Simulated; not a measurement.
## ZrO2: Zr vacancy

Computed with a plane-wave PAW code (scalar-relativistic, PAW set soft_2): PBE, collinear spin, 420 eV cutoff, k-mesh 2×2×2 shifted by half a step.

The relaxed host crystal (Kohn–Sham gap 3.65 eV over the whole zone):

```
Zr O
1.0
     5.18957    0.00000   -0.01199
     0.00000    5.24208    0.00000
    -0.89213    0.00000    5.30374
Zr O
4 8
Cartesian
  3.0537 5.0125 4.1811
  3.4998 2.8506 1.5292
  0.7977 2.3915 3.7625
  1.2437 0.2296 1.1107
  -0.4211 0.9103 4.5074
  0.0250 1.7108 1.8555
  2.8273 1.3459 0.1232
  1.9162 3.9670 2.5167
  2.3813 1.2751 2.7751
  1.4701 3.8962 5.1686
  4.2724 3.5313 3.4362
  4.7185 4.3318 0.7843
```

Supercell of 24 atoms, rows of the matrix [[-1,0,-1],[1,1,0],[1,-1,0]] times the cell vectors; Zr vacancy at (0.724, 0.956, 0.790) in fractions of the cell above. Atoms are relaxed at the host's cell, from a start shaken by 0.03 Å near the defect; charged cells sit in a uniform background. The cell loses 1 of its 8 Zr, so this is a heavily defective crystal.

How does the lattice relax around the defect, and where do the electrons go?

Distances from the empty Zr site (Å), by shell of the perfect crystal:

```
shell      perfect crystal             charge 0            charge -1            charge -4
  2 O  2.07 (2.06 to 2.08)  2.32 (2.26 to 2.38)  2.35 (2.28 to 2.43)  2.24 (2.18 to 2.30)
  3 O                 2.17  2.36 (2.34 to 2.39)  2.41 (2.36 to 2.43)  2.45 (2.40 to 2.51)
  2 O  2.28 (2.27 to 2.30)  2.43 (2.41 to 2.45)  2.41 (2.37 to 2.46)  2.52 (2.47 to 2.57)
```

| charge | moment of the cell (μB) | gap of the cell on the mesh (eV) | carriers |
| --- | --- | --- | --- |
| 0 | 4.00 | 0.00 | in a band of the host or near its edge |
| -1 | 3.00 | 0.19 | in a band of the host or near its edge |
| -4 | 0.00 | 3.90 | none in the bands |

On this mesh the host's own supercell has a gap of 3.85 eV.

At charges 0 and -1 a carrier lies in a band of the host or at its edge (levels aligned by the semicore states), so it isn't shown to be bound to the defect (semilocal functionals spread carriers too far and can miss a bound one), and no level is taken from those states. At charge 0 the unpaired electrons sit on atoms with moments (μB): 4 O of 0.31 to 0.76. At charge -1 the unpaired electrons sit on atoms with moments (μB): 3 O of 0.44 to 0.64.

No formation energy is given, since the neutral cell holds a carrier in a band.

Relaxed cell at charge -4:

```
ZrO2 V_Zr charge -4
1.0
    -4.2974    0.0000   -5.2918
     5.1896    5.2421   -0.0120
     5.1896   -5.2421   -0.0120
Zr O
7 16
Direct
  0.2116 0.9459 0.9912
  0.6932 0.4907 0.9242
  0.7106 0.9817 0.4485
  0.2839 0.0203 0.5574
  0.3003 0.5148 0.0615
  0.7989 0.0686 0.0234
  0.8013 0.5422 0.5052
  0.1497 0.7197 0.5471
  0.1742 0.1984 0.0596
  0.6597 0.0277 0.7022
  0.6680 0.5231 0.1897
  0.9623 0.3900 0.0936
  0.9985 0.9353 0.6670
  0.5446 0.3512 0.6150
  0.5132 0.8650 0.0980
  0.4803 0.1373 0.9012
  0.5223 0.6488 0.3882
  0.9900 0.0593 0.3438
  0.0286 0.6211 0.8593
  0.3390 0.4594 0.8212
  0.3246 0.9432 0.3022
  0.8388 0.8075 0.9619
  0.7914 0.2774 0.4377
```

Caveats: at charge -4: net starting moment lost; semilocal functionals make gaps too small, which shifts levels too; small supercell, so energies and levels can be off by tenths of an eV; one random start near the defect, so other minima are possible.

Timing: 7 of the runs behind this needed 1.6 s to 2.2 min of wall time each (median 44 s), on 8 threads of Arm Neoverse V1. For example: PBE single point (24 atoms), 1.6 s; PBE cell relaxation (12 atoms), 29 s; PBE relaxation (3 runs, 23 atoms), 44 s to 2.2 min each; PBE phonon run, 2.1 min. Launch command: `dft run input.yaml --threads 8 --pin off --max-ram 16384MiB --backend cpu --events-out ev --progress --plain --runs-dir out`. This isn't a like-for-like benchmark. The machines were shared, so the times are rough. The program was a development build.
